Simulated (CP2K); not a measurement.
Runs of CP2K 2026.2 on SiRu. It takes space group Pm-3m (No. 221, cubic). The conventional cell has a = 2.916 Å, b = 2.916 Å, c = 2.916 Å, α = 90.00°, β = 90.00°, γ = 90.00°. Around Ru (site symmetry m-3m) lie 8 Si at 2.53 Å. Around Si (site symmetry m-3m) lie 8 Ru at 2.53 Å. The cell comes from a database or a generator and needn't be the stable form of this composition.

```tsv
task	level	potentials or basis	smearing	EPS_DEFAULT	NGRIDS	points a segment of the path (NPOINTS)	bands added on the path	CUTOFF of the grids	gap on the mesh (eV)	pressure (GPa)
band structure	LDA	GTH_POTENTIALS Ru GTH-PADE-q16, Si GTH-PADE-q4; TZVP-MOLOPT-PBE-GTH basis	fermi-dirac 0.01 eV	1.0E-9	5	10	6	450 Ry	none	-5.6
band structure	r2SCAN	POTENTIAL_UZH Ru GTH-SCAN-q16, Si GTH-SCAN-q4; TZVP-MOLOPT-SCAN-GTH basis	fermi-dirac 0.1 eV	1.0E-9	4	10	6	675 Ry	none	(a)
band structure	PBEsol	POTENTIAL_UZH Ru GTH-PBE-q16, Si GTH-PBE-q4; TZVP-MOLOPT-PBE-GTH basis	fermi-dirac 0.1 eV	1.0E-10	4	10	4	450 Ry	none	2.0
single point	PBEsol	POTENTIAL_UZH Ru GTH-PBE-q16, Si GTH-PBE-q4; TZVP-MOLOPT-PBE-GTH basis	fermi-dirac 0.05 eV	1.0E-10	5	-	-	450 Ry	none	2.0
```

Alike in all rows: no spin polarisation; cell as given; k mesh 9 × 9 × 9.

Estimate the missing entries.

(a) 8.7.

Caveats: the basis of atomic orbitals isn't converged, which shifts pressures, moduli and gaps; the potentials were made for another functional, which shifts forces and pressure (some runs).

A k mesh can miss the band edges, and the runs leave out spin-orbit coupling on Ru.

A gap of «none» marks a metal or a gap under the smearing width.

Wall times with 2 atoms in the input: LDA band structure, 63 s; PBEsol single point, 76 s; PBEsol band structure, 77 s; r2SCAN band structure, 2.4 min. They ran on one thread of Arm Neoverse V1. Launch command of the longest: `OMP_NUM_THREADS=1 cp2k.psmp -i siru_bands.inp -o siru_bands.out`. Each time covers all that its run computed. The hosts were shared with other jobs.
